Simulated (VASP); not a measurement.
Wanted: the native input for a VASP 6.6.1 run.

| Item | Value |
| --- | --- |
| Task | relaxation of shape and atoms at fixed volume |
| Functional | PBEsol |
| Potentials or basis | VASP PAW PBE potentials, release 64 (Si, O) |
| Cutoff | 600 eV |
| k mesh | 6 × 6 × 5 |
| Occupations | gaussian, width 0.03 eV |
| Spin | no spin polarisation |
| Further INCAR settings | ALGO = Fast; EDIFF = 1e-07; IBRION = 2; EDIFFG = -0.01; NSW = 40; ISIF = 4 |

The structure of SiO2 (Quartz) lies in POSCAR:

```
SiO2                                    
1.0
    4.8482583830      0.0000000000      0.0000000000
   -2.4241291915      4.1987149237      0.0000000000
   -0.0000000000      0.0000000000      5.3332459242
  Si              O             
     3     6
Direct
     0.5301790380990701    1.0000000000000000    0.3333333332999970
     0.0000000000000000    0.5301790380990701    0.6666666667000030
     0.4698209619009299    0.4698209619009299    0.0000000000000000
     0.1450507519331771    0.4127928090358781    0.8814986889813832
     0.5872071909641220    0.7322579428972990    0.2148320222813802
     0.2677420571027010    0.8549492480668229    0.5481653556813861
     0.4127928090358781    0.1450507519331771    0.1185013110186168
     0.7322579428972990    0.5872071909641220    0.7851679777186198
     0.8549492480668229    0.2677420571027010    0.4518346443186139
```

The cell isn't the ideal one: a relaxed cell with its volume scaled by 0.94.

One way to write it, as run:

INCAR

```
SYSTEM = SiO2
PREC     = Accurate       ! precision mode
ENCUT    = 600            ! plane-wave cutoff, eV
EDIFF    = 1E-7           ! SCF threshold, eV
ISMEAR   = 0              ! smearing method
SIGMA    = 0.03           ! smearing width, eV
LREAL    = .False.        ! projectors in reciprocal space
LASPH    = .True.         ! aspherical terms in the spheres
NELM     = 80             ! most SCF steps
ALGO     = Fast           ! electronic algorithm
ISIF     = 4              ! what is computed and relaxed
LWAVE    = .False.        ! write WAVECAR
LCHARG   = .False.        ! write CHGCAR
GGA      = PS             ! functional
IBRION   = 2              ! ionic algorithm
NSW      = 40             ! ionic steps
EDIFFG   = -0.01          ! ionic threshold
KPAR     = 4
```

KPOINTS

```
Automatic mesh
0
Gamma
  6 6 5
  0 0 0
```

Potentials or basis: VASP PAW PBE potentials, release 64 (Si, O).

Launch:

```sh
$ cat potpaw_PBE.64/Si/POTCAR potpaw_PBE.64/O/POTCAR > POTCAR
$ mpirun -np 4 vasp_std > vasp.out
```

It gave:

- Energy gained by relaxing: 25.1 meV/atom
- Ionic steps: 14
- Pressure after relaxing: 2.2 GPa
- Largest force after relaxing: 0.009 eV/Å
- Band gap on the k mesh: 5.87 eV, indirect (least direct gap 6.11 eV)

Caveat: the PAW data sets were made with another functional, which shifts forces and pressure a little; an odd mesh through Γ misses points on the zone boundary, where band edges often lie.

It took 2.7 min on 4 MPI ranks on Intel(R) Xeon(R) 6975P-C (Granite Rapids) (shared host), peak memory 0.31 GiB a rank.
